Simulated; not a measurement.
# VO2 (P-1): notebook

The runs below take VO2 through band structure, single point, equation of state, with SVWN5, LDA.

All numbers are computed with an electronic-structure code; they aren't measurements. Logs are shortened: lines on timing, memory, paths and dates and some standing lists are left out, and cuts for length are marked.

### Step 1. The structure

The typed cell holds 12 atoms: a = 2.933 Å, b = 7.360 Å, c = 7.415 Å, α = 88.48°, β = 80.02°, γ = 81.12°.

The cell comes from a database or a generator and needn't be the stable form of this composition.

### Step 2. Band structure, SVWN5, collinear spin, ferromagnetic start

input.yaml

```yaml
crystal:
  lattice:
    - [2.9329758316, 0.0, 0.0]
    - [1.1360450753, 7.2714389683, 0.0]
    - [1.2852847773, -0.0014234636, 7.3028941829]
  atoms:
    - { symbol: V, position: [0.332901, 0.818868, 0.481425], spin: 2.0 }
    - { symbol: V, position: [0.826388, 0.518521, 0.819471], spin: 2.0 }
    - { symbol: V, position: [0.173612, 0.481479, 0.180529], spin: 2.0 }
    - { symbol: V, position: [0.667099, 0.181132, 0.518575], spin: 2.0 }
    - { symbol: O, position: [0.214812, 0.63417, 0.94617] }
    - { symbol: O, position: [0.824, 0.946111, 0.366333] }
    - { symbol: O, position: [0.785188, 0.36583, 0.05383] }
    - { symbol: O, position: [0.176, 0.053889, 0.633667] }
    - { symbol: O, position: [0.130016, 0.296224, 0.380501] }
    - { symbol: O, position: [0.518604, 0.621017, 0.293706] }
    - { symbol: O, position: [0.481396, 0.378983, 0.706294] }
    - { symbol: O, position: [0.869984, 0.703776, 0.619499] }
hamiltonian:
  xc: { exchange: slater, correlation: vwn5 }
  pseudopotentials: { kind: paw }
magnetization:
  spin_polarized: true
kpoints:
  mp_grid: { grid: [9, 4, 4] }
  band_path:
    path:
      - [[0.0, -0.5, 0.0], [0.0, 0.0, 0.0], [0.0, 0.0, 0.5]]
      - [[0.0, -0.5, 0.5], [0.0, 0.0, 0.0], [-0.5, 0.0, -0.5]]
      - [[-0.5, -0.5, -0.5], [0.0, 0.0, 0.0], [-0.5, 0.0, 0.0]]
      - [[-0.5, -0.5, 0.0], [0.0, 0.0, 0.0]]
    npoints: 10
scf:
  occupations: { method: fermi_dirac, width: 0.05 }
  n_extra_bands: 30
output:
  forces: true
  stress: true
  eigenvalues: true
  fatbands: false
```

Potentials or basis: built-in PAW.

The run is started by

```bash
> dft run input.yaml --threads 2 --pin off --max-ram 5120MiB --backend cpu --events-out ev --progress --plain --runs-dir out
```

What it wrote:

```text
Warning: RAYON_NUM_THREADS=2 ignored (pool sized by the plan → 2); use --threads N
scf.n_extra_bands = 30 over 50 filled bands (N_el = 100.0): the run solves 80 bands
Engine: dft, aarch64-unknown-linux-gnu
Pseudopotentials: kind: paw
Pseudopotential: V, paw, valence charge 13, recommended cutoff 420 eV (normal), V.paw
Pseudopotential: O, paw, valence charge 6, recommended cutoff 420 eV (normal), O.paw
Functional definition: unnamed
  exchange = slater_x
  correlation = vwn5_c
Crystal: 12 atoms, lattice volume = 155.748 Å³
Basis set: ecut = 420 eV, 3039 PW (Γ)
Bands: 80, of which v1, the nominal top of the filled ones, is band 50 counted from 1 (49 counted from 0)
Symmetry: 2 space group operations
Space group: P-1 (ITA 2), of the structure as read, at distance tolerance 5.4e-5 Å
Magnetic group: BNS 2.4 (UNI 4), of the structure as read, at distance tolerance 5.4e-5 Å
k-points: 74 of 144
Non-local potential: V, projectors of the file, l = 0: 3, l = 1: 2, l = 2: 3, l = 3: 1
Non-local potential: O, projectors of the file, l = 0: 2, l = 1: 2, l = 2: 1
PAW form: soft (Blöchl's): semilocal exchange-correlation on the pseudo side does not see the compensation charge
PAW frozen core: V, regenerated for the run's functional, and the local potential with it (the file was generated under x = pbe(κ = 0.804, μ = 0.2195149727645171), c = pbe(β = 0.06672455060314922))
PAW frozen core: O, regenerated for the run's functional, and the local potential with it (the file was generated under x = pbe(κ = 0.804, μ = 0.2195149727645171), c = pbe(β = 0.06672455060314922))
PAW one-centre angular grid: V, 590 points (default); XC on 64 Gauss nodes
PAW one-centre angular grid: O, 110 points (default); XC on 64 Gauss nodes
Initial density: superposition of atomic densities (chi_scale 0.1, normalization cell, long waves kept (reshape's long-wave potential 0.23 eV rms))
Starting moments: Σ|m| = 8 μB on 4 of 12 sites
Initial wavefunctions: pseudopotential atomic-orbital guess
Functional: x = slater, c = vwn5
SCF iter   1: F=—  HF=-15894.399364 eV  |F-HF|=—  |Δ(HF+E_count)|=         —  Δρ=4.67e-2 (↑3.86e-2 ↓4.67e-2)  dr2=3.59e0  dr2_m=1.91e0  M=4.000 μB ∫|m|=4.646 μB  β_m=0.30  ethr=3.10e-3  ⟨swp⟩=6.0  Hψ=44456  notcnv=0  defer=1359
Mixer restart at iter 1: flushing history
preconditioner: auto → none  [metal: Δε(μ)=0.005 eV  Ē_g=13.362 eV  σ=0.050 eV  W_gap=0.03  n_scr=40 (ndim 8)  ℏωp=24.5 eV  f_vac=0.166  D(μ)=7.20/eV (n_scr^D=68)  sad-step TF]
SCF iter   2: F=—  HF=-15893.249599 eV  |F-HF|=—  |Δ(HF+E_count)|=    1.15e0  Δρ=3.54e-2 (↑2.58e-2 ↓3.54e-2)  dr2=2.85e0  dr2_m=9.10e-1  M=4.000 μB ∫|m|=4.724 μB  β_m=0.65  ethr=3.10e-3  ⟨swp⟩=1.0  Hψ=13618  notcnv=0  defer=1437
SCF iter   3: F=—  HF=-15892.744927 eV  |F-HF|=—  |Δ(HF+E_count)|=   5.05e-1  Δρ=2.95e-2 (↑2.95e-2 ↓2.08e-2)  dr2=3.97e0  dr2_m=3.82e-2  M=4.000 μB ∫|m|=4.552 μB  β_m=0.49  ethr=2.85e-3  ⟨swp⟩=3.0  Hψ=22497  notcnv=0  defer=2338
[... 11 lines left out ...]
SCF iter  15: F=—  HF=-15892.188598 eV  |F-HF|=—  |Δ(HF+E_count)|=   2.48e-8  Δρ=9.44e-6 (↑9.44e-6 ↓3.26e-6)  dr2=3.65e-7  dr2_m=3.93e-8  M=4.000 μB ∫|m|=4.714 μB  β_m=0.27  ethr=1.49e-10  ⟨swp⟩=1.5  Hψ=12119  notcnv=0  defer=2323  recentre
SCF iter  16: F=—  HF=-15892.188598 eV  |F-HF|=—  |Δ(HF+E_count)|=   8.85e-9  Δρ=3.26e-6 (↑3.26e-6 ↓2.76e-6)  dr2=4.30e-8  dr2_m=6.78e-9  M=4.000 μB ∫|m|=4.714 μB  β_m=0.33  ethr=1.49e-10  ⟨swp⟩=1.0  Hψ=11840  notcnv=0  defer=2323
SCF iter  17: F=—  HF=-15892.188598 eV  |F-HF|=—  |Δ(HF+E_count)|=   8.84e-9  Δρ=5.15e-6 (↑5.15e-6 ↓1.13e-6)  dr2=1.12e-7  dr2_m=8.30e-9  M=4.000 μB ∫|m|=4.714 μB  β_m=0.26  ethr=4.30e-11  ⟨swp⟩=1.6  Hψ=12840  notcnv=0  defer=2323
SCF iter  18: F=-15892.188598 eV  HF=-15892.188598 eV  |F-HF|=4.37e-9  |Δ(HF+E_count)|=   4.17e-9  Δρ=1.21e-6 (↑1.21e-6 ↓6.22e-7)  dr2=4.83e-9  dr2_m=5.89e-10  M=4.000 μB ∫|m|=4.714 μB  ethr=4.30e-11  ⟨swp⟩=11.6  Hψ=49587  notcnv=0
SCF 1 converged in 18 iterations: F = -15892.188598 eV  dr2 = 4.83e-9
NSCF: frozen V_eff on 74 k-points
SCF converged after 18 iterations
Magnetization: 3.9998 μB (51.9999 up, 48.0001 down)
Absolute magnetization: 4.7148 μB (∫|ρ↑−ρ↓|, with the PAW one-centre terms)
Spin contamination: 0.0563 ħ² per cell (⟨S²⟩ above its minimum at these occupations)
Per-site moments (μB) at R_I (Å): [(0.7981267919347307, 0.7646508512382023), (0.798909316607695, 0.7654892523889172), (0.7989093166076948, 0.7654892523889173), (0.7981267919347309, 0.7646508512382021), (-0.019404915871679227, 0.7845976706932366), (-0.019538870639536726, 0.7856815438091854), (-0.0194049158716793, 0.7845976706932367), (-0.019538870639536746, 0.7856815438091856), (-0.06106183615561801, 0.7646508512382021), (-0.05986018134908656, 0.7654892523889173), (-0.05986018134908665, 0.7654892523889172), (-0.061061836155618006, 0.7646508512382023)]
Free energy (F): -15892.188598 eV
Harris-Foulkes:  -15892.188598 eV  (|F-HF|=4.37e-9)
Internal energy: -15892.131400 eV  (E = F + TS)
E sigma→0 (E₀):  -15892.159999 eV
Entropy (-TS):   -0.057198 eV (-4.767 meV/atom)
Fermi energy:    6.534711 eV
--- Per-component energies (eV) ---
  E_band       = -1310.884783
  E_kinetic    = 2711.186005
  E_local      = -11965.466304  (includes V_loc(G=0)·N_el)
  E_nonlocal   = 217.851258
  E_hartree    = 5092.314834
  E_xc         = -1089.365845
  E_vxc        = -1394.990845  (∫ρ·V_xc dr)
  E_paw        = -5408.832857  (= ΣΔE_a)
  E_vpaw       = -1064.113846  (= ΣTr[D̂ρ^β])
  E_aug_tail   = 0.020638  (compensation charges beyond the density's cutoff)
  E_ewald      = -5452.000197
  E_core_change = 2.161067  (= ΣΔE_core)
  E_smearing   = -0.057198  (= −TS)
  E_closure    = 0.000000  (closes the sum)
  Σ components = -15892.188598   (vs F -15892.188598, Δ=0.00e0)
--- Forces (eV/Å), atoms counted from 1 ---
  atom   1  V     -0.14654893    -0.00727126    -0.58089788
  atom   2  V     -0.24528824     0.57575955    -0.07284486
  atom   3  V      0.24528824    -0.57575955     0.07284486
  atom   4  V      0.14654893     0.00727126     0.58089788
  atom   5  O      0.44208621    -1.22980770     0.00549089
  atom   6  O      0.41616676     0.00122158     1.23216758
  atom   7  O     -0.44208621     1.22980770    -0.00549089
  atom   8  O     -0.41616676    -0.00122158    -1.23216758
  atom   9  O      0.21976728     0.34159011    -0.32095354
  atom  10  O      0.14392338     0.27649558     0.33786697
  atom  11  O     -0.14392338    -0.27649558    -0.33786697
  atom  12  O     -0.21976728    -0.34159011     0.32095354
  max |Σ_I F_I| component: 2.78e-17 eV/Å
--- Stress (GPa, compression-positive) ---
      -20.986033       3.367268       1.019669
        3.367267     -15.769031       0.075241
        1.019669       0.075241     -16.014481
  P = ⅓ Tr σ = -17.5898 GPa (-175.898 kbar)
--- Band table (eV; the first three rows and the last of 148) ---
  k-point 0 ↑: bands = ["-58.9243", "-58.9207", "-58.9067", "-58.9057", "-33.1607", "-33.1310", "-33.0849", "-33.0776", "-33.0274", "-33.0145", "-32.9727", "-32.9716", "-32.9697", "-32.9439", "-32.9270", "-32.9237", "-12.8866", "-12.2962", "-11.9530", "-11.9455", "-11.2930", "-11.2593", "-11.1458", "-11.1355", "-0.2707", "-0.2676", "0.0512", "0.1116", "0.5818", "0.8892", "0.9167", "0.9532", "1.1659", "1.2153", "1.6990", "1.8674", "1.8975", "2.5930", "3.0766", "3.1539", "3.3235", "3.3392", "3.5024", "3.5211", "4.1118", "4.1746", "4.2810", "4.3041", "6.0856", "6.3068", "6.3642", "6.3655", "6.4565", "6.5433", "6.5642", "6.6421", "7.1367", "7.2217", "7.2390", "8.0433", "8.9140", "9.1285", "9.1658", "9.9324", "10.1109", "10.2093", "10.3041", "10.7541", "11.9509", "14.5156", "14.8860", "14.9392", "16.3079", "16.5834", "17.3979", "17.4149", "17.5815", "19.2818", "19.3280", "19.5379"]
  k-point 1 ↑: bands = ["-58.9239", "-58.9212", "-58.9067", "-58.9056", "-33.1575", "-33.1348", "-33.0847", "-33.0787", "-33.0263", "-33.0142", "-32.9725", "-32.9711", "-32.9666", "-32.9484", "-32.9268", "-32.9230", "-12.8286", "-12.4235", "-11.9490", "-11.8870", "-11.3005", "-11.2621", "-11.1313", "-11.1308", "-0.3215", "-0.2948", "0.0496", "0.1039", "0.6817", "0.8603", "0.9123", "0.9249", "1.1756", "1.2281", "1.5469", "1.9955", "2.2183", "2.4736", "2.9873", "3.1360", "3.1717", "3.3818", "3.5940", "3.6379", "3.9532", "4.0733", "4.2260", "4.4582", "6.0954", "6.2449", "6.2855", "6.3852", "6.4750", "6.5209", "6.6308", "6.6820", "6.9269", "7.2528", "7.4918", "7.9862", "8.7517", "9.1520", "9.3664", "9.9129", "10.0978", "10.2053", "10.3168", "10.6897", "12.2056", "13.8948", "15.0703", "15.2318", "16.1683", "16.4168", "16.8657", "17.8638", "18.2223", "19.0041", "19.0783", "19.7534"]
  k-point 2 ↑: bands = ["-58.9232", "-58.9219", "-58.9067", "-58.9055", "-33.1527", "-33.1402", "-33.0843", "-33.0797", "-33.0253", "-33.0140", "-32.9724", "-32.9707", "-32.9585", "-32.9575", "-32.9268", "-32.9224", "-12.7152", "-12.5872", "-11.9458", "-11.8469", "-11.3078", "-11.2635", "-11.1270", "-11.1172", "-0.3671", "-0.3162", "0.0434", "0.0878", "0.7873", "0.8564", "0.9036", "0.9100", "1.1886", "1.2262", "1.4743", "2.1164", "2.3237", "2.5151", "3.0713", "3.0767", "3.1321", "3.1652", "3.5947", "3.8433", "3.8521", "3.8839", "4.3798", "4.4083", "6.0804", "6.2155", "6.2809", "6.3063", "6.4987", "6.5538", "6.6471", "6.7189", "6.8417", "7.2790", "7.6891", "7.8727", "8.6678", "9.1406", "9.5530", "9.8758", "10.0890", "10.1942", "10.3321", "10.6077", "12.7642", "13.1282", "15.3564", "15.5509", "15.8532", "16.0004", "16.8816", "18.3880", "18.6093", "18.6211", "18.9304", "19.8166"]
  k-point 73 ↓: bands = ["-57.8513", "-57.8499", "-57.8480", "-57.8466", "-32.4526", "-32.4437", "-32.4134", "-32.4074", "-31.9954", "-31.9886", "-31.9524", "-31.9475", "-31.8335", "-31.8287", "-31.8192", "-31.8149", "-11.7836", "-11.7021", "-11.6557", "-11.5433", "-11.4025", "-11.3916", "-11.3818", "-11.2815", "-0.0270", "0.2685", "0.2819", "0.5586", "0.6631", "1.0463", "1.0874", "1.1559", "1.3217", "1.5567", "1.6515", "1.6971", "2.4244", "2.5020", "2.6111", "2.6384", "2.9439", "3.0279", "3.0582", "3.2935", "3.5624", "3.6273", "3.8374", "3.9612", "7.1229", "7.1995", "7.2240", "7.3633", "7.6672", "7.6797", "7.7460", "7.7689", "8.0714", "8.1628", "8.2398", "8.2825", "9.4130", "9.5791", "9.6208", "9.8235", "10.3502", "10.6568", "10.8688", "11.1914", "15.4961", "16.2925", "16.8928", "16.9990", "17.2619", "18.2580", "18.6085", "18.7700", "19.1707", "19.7322", "20.0140", "20.0640"]
```

Wall time 2 min (2 threads of Arm Neoverse V2, shared host); peak memory 1.3 GiB.

Results:

| Item | Value |
| --- | --- |
| Free energy | -15892.1886 eV |
| Pressure | -17.6 GPa |
| Largest force | 1.307 eV/Å |
| Band gap on the k mesh | none (metal or under the smearing width) |
| Net moment | 4.00 μB per cell |
| Absolute moment | 4.71 μB per cell |
| Site moments | V +0.80; O -0.02, -0.06 μB |

Forces in eV/Å, atoms in the order of the input:
```
V   -0.147 -0.007 -0.581
V   -0.245  0.576 -0.073
V    0.245 -0.576  0.073
V    0.147  0.007  0.581
O    0.442 -1.230  0.005
O    0.416  0.001  1.232
O   -0.442  1.230 -0.005
O   -0.416 -0.001 -1.232
O    0.220  0.342 -0.321
O    0.144  0.276  0.338
O   -0.144 -0.276 -0.338
O   -0.220 -0.342  0.321
```

Levels at the corners of the path, in eV from the Fermi level:
Spin up:
```csv
point,band 49,band 50,band 51,band 52,band 53,band 54,band 55,band 56
X,-0.41,-0.37,-0.33,-0.21,-0.04,0.06,0.11,0.15
Γ,-0.45,-0.23,-0.17,-0.17,-0.08,0.01,0.03,0.11
Y,-0.45,-0.32,-0.25,-0.23,-0.04,0.02,0.11,0.18
L,-0.54,-0.24,-0.23,-0.16,-0.12,-0.01,0.07,0.19
Γ,-0.45,-0.23,-0.17,-0.17,-0.08,0.01,0.03,0.11
Z,-0.45,-0.39,-0.29,-0.20,0.23,0.31,0.33,0.36
N,-0.43,-0.41,-0.24,-0.20,0.29,0.29,0.32,0.32
Γ,-0.45,-0.23,-0.17,-0.17,-0.08,0.01,0.03,0.11
M,-0.43,-0.38,-0.28,-0.20,0.29,0.30,0.34,0.37
R,-0.41,-0.39,-0.25,-0.19,0.26,0.28,0.35,0.36
Γ,-0.45,-0.23,-0.17,-0.17,-0.08,0.01,0.03,0.11
```
Spin down:
```csv
point,band 45,band 46,band 47,band 48,band 49,band 50,band 51,band 52
X,-2.61,-2.61,-2.19,-2.12,0.42,0.47,0.68,0.70
Γ,-2.44,-2.38,-2.27,-2.24,0.39,0.65,0.66,0.68
Y,-2.64,-2.64,-2.17,-2.13,0.44,0.47,0.62,0.77
L,-2.67,-2.60,-2.36,-2.11,0.46,0.55,0.60,0.65
Γ,-2.44,-2.38,-2.27,-2.24,0.39,0.65,0.66,0.68
Z,-2.94,-2.93,-2.72,-2.71,0.54,0.65,0.75,0.77
N,-3.02,-2.93,-2.71,-2.64,0.59,0.64,0.74,0.74
Γ,-2.44,-2.38,-2.27,-2.24,0.39,0.65,0.66,0.68
M,-2.93,-2.90,-2.78,-2.78,0.55,0.62,0.75,0.78
R,-2.94,-2.86,-2.79,-2.70,0.59,0.63,0.70,0.81
Γ,-2.44,-2.38,-2.27,-2.24,0.39,0.65,0.66,0.68
```

Caveat: so large a pressure means that the cell lies far from this level's equilibrium, or that cutoff or potentials fall short; the pressure holds a Pulay correction of +0.9 GPa for the finite cutoff; semilocal functionals often make such compounds metallic where correlation or magnetic order opens a gap, which also shifts bond lengths; the PAW data sets come from PBE, with cores solved anew for the run's functional, which leaves a small shift of forces and pressure; forces of over 1 eV/Å show positions far from the minimum, so gaps and moduli don't describe the material at rest.

### Step 3. Single point, LDA, collinear spin, ferromagnetic start, 12.20 Å³/atom (volume scaled by 0.94)

Edit input.yaml of step 2 so:

```diff
@@ -2,5 +2,5 @@
   lattice:
-    - [2.9329758316, 0.0, 0.0]
-    - [1.1360450753, 7.2714389683, 0.0]
-    - [1.2852847773, -0.0014234636, 7.3028941829]
+    - [2.8731023818, 0.0, 0.0]
+    - [1.1128539746, 7.1230006037, 0.0]
+    - [1.2590471136, -0.0013944052, 7.153813695]
   atoms:
@@ -19,3 +19,3 @@
 hamiltonian:
-  xc: { exchange: slater, correlation: vwn5 }
+  xc: lda
   pseudopotentials: { kind: paw }
@@ -25,12 +25,4 @@
   mp_grid: { grid: [9, 4, 4] }
-  band_path:
-    path:
-      - [[0.0, -0.5, 0.0], [0.0, 0.0, 0.0], [0.0, 0.0, 0.5]]
-      - [[0.0, -0.5, 0.5], [0.0, 0.0, 0.0], [-0.5, 0.0, -0.5]]
-      - [[-0.5, -0.5, -0.5], [0.0, 0.0, 0.0], [-0.5, 0.0, 0.0]]
-      - [[-0.5, -0.5, 0.0], [0.0, 0.0, 0.0]]
-    npoints: 10
 scf:
   occupations: { method: fermi_dirac, width: 0.05 }
-  n_extra_bands: 30
 output:
@@ -39,2 +31 @@
   eigenvalues: true
-  fatbands: false
```

Potentials or basis: built-in PAW.

The run is started by

```bash
> dft run input.yaml --threads 2 --pin off --max-ram 5120MiB --backend cpu --events-out ev --progress --plain --runs-dir out
```

Wall time 60 s (2 threads of Arm Neoverse V2, shared host); peak memory 1.1 GiB.

The run converged. Its results:

- Free energy: -15891.4257 eV
- Pressure: -7.6 GPa
- Largest force: 1.022 eV/Å
- Band gap on the k mesh: none (metal or under the smearing width)
- Net moment: 4.00 μB per cell
- Absolute moment: 4.53 μB per cell
- Site moments: V +0.76, +0.77; O -0.01, -0.05 μB

Caveat: the pressure holds a Pulay correction of +0.9 GPa for the finite cutoff; semilocal functionals often make such compounds metallic where correlation or magnetic order opens a gap, which also shifts bond lengths; the PAW data sets come from PBE, with cores solved anew for the run's functional, which leaves a small shift of forces and pressure; forces of over 1 eV/Å show positions far from the minimum, so gaps and moduli don't describe the material at rest.

### Step 4. Single point, LDA, collinear spin, ferromagnetic start, 12.46 Å³/atom (volume scaled by 0.96)

Edit input.yaml of step 3 so:

```diff
@@ -2,5 +2,5 @@
   lattice:
-    - [2.8731023818, 0.0, 0.0]
-    - [1.1128539746, 7.1230006037, 0.0]
-    - [1.2590471136, -0.0013944052, 7.153813695]
+    - [2.8933361638, 0.0, 0.0]
+    - [1.1206912327, 7.1731642326, 0.0]
+    - [1.2679139347, -0.0014042252, 7.2041943246]
   atoms:
```

The run is started by

```bash
> dft run input.yaml --threads 2 --pin off --max-ram 5120MiB --backend cpu --events-out ev --progress --plain --runs-dir out
```

It took 68 s on 2 threads of Arm Neoverse V2, shared host; peak memory 1.1 GiB.

Results (log left out):

```
Free energy            : -15891.2412 eV
Pressure               : -11.3 GPa
Largest force          : 0.882 eV/Å
Band gap on the k mesh : none (metal or under the smearing width)
Net moment             : 4.00 μB per cell
Absolute moment        : 4.59 μB per cell
Site moments           : V +0.78; O -0.01, -0.05 μB
```

Caveat: the pressure holds a Pulay correction of +0.9 GPa for the finite cutoff; semilocal functionals often make such compounds metallic where correlation or magnetic order opens a gap, which also shifts bond lengths; the PAW data sets come from PBE, with cores solved anew for the run's functional, which leaves a small shift of forces and pressure.

### Step 5. Single point, LDA, collinear spin, ferromagnetic start, 12.72 Å³/atom (volume scaled by 0.98)

Edit input.yaml of step 4 so:

```diff
@@ -2,5 +2,5 @@
   lattice:
-    - [2.8933361638, 0.0, 0.0]
-    - [1.1206912327, 7.1731642326, 0.0]
-    - [1.2679139347, -0.0014042252, 7.2041943246]
+    - [2.9132908369, 0.0, 0.0]
+    - [1.128420382, 7.222635894, 0.0]
+    - [1.2766584451, -0.0014139099, 7.2538799934]
   atoms:
```

The run is started by

```bash
> dft run input.yaml --threads 2 --pin off --max-ram 5120MiB --backend cpu --events-out ev --progress --plain --runs-dir out
```

Wall time 72 s (2 threads of Arm Neoverse V2, shared host); peak memory 1.1 GiB.

It converged, with:

- Free energy: -15890.9893 eV
- Pressure: -14.6 GPa
- Largest force: 1.082 eV/Å
- Band gap on the k mesh: none (metal or under the smearing width)
- Net moment: 4.00 μB per cell
- Absolute moment: 4.64 μB per cell
- Site moments: V +0.79; O -0.01, -0.06 μB

Caveat: the pressure holds a Pulay correction of +0.9 GPa for the finite cutoff; semilocal functionals often make such compounds metallic where correlation or magnetic order opens a gap, which also shifts bond lengths; the PAW data sets come from PBE, with cores solved anew for the run's functional, which leaves a small shift of forces and pressure; forces of over 1 eV/Å show positions far from the minimum, so gaps and moduli don't describe the material at rest.

(Part 1 of 2 ends here.)
